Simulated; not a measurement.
Choice of functional: YTe

```
Y Te
1.0
     0.00000    3.08034    3.08034
     3.08034    0.00000    3.08034
     3.08034    3.08034    0.00000
Y Te
1 1
Direct
  0.00000 0.00000 0.00000
  0.50000 0.50000 0.50000
```

Atom numbers follow the list: Y1, Te2.

The cell is the one relaxed in the Materials Project (mp-1708), not relaxed further here; entries there can be hypothetical.

Spin polarisation is left out, and whether a magnetic state lies lower isn't shown here.

Spin–orbit coupling is left out, though it moves levels of the heavy atoms by tenths of an eV or more.

One fixed cell is solved with several functionals by all-electron LAPW, scalar-relativistically. A positive pressure means that the functional wants a larger cell.

Numerical set-up: a Γ-centred 9×9×9 k mesh, Fermi–Dirac smearing of 0.08 eV, basis error target 1 meV/atom, no spin polarisation.

```csv
setting,P (GPa),"lowest level at Γ above −25 eV, from the valence-band top or, without a gap, the Fermi level (eV)"
PBEsol,-2.47,-23.77
LDA,-4.13,-23.76
r²SCAN,0.17,-25.00
PBE,0.27,-23.88
```

Timing: 4 timed runs behind this (inputs of 2 atoms) needed 7.4 to 9.9 s of wall time each, on one thread of Intel Xeon 6975P-C (Granite Rapids), where recorded. Some hosts were shared with other jobs. The program was a development build.
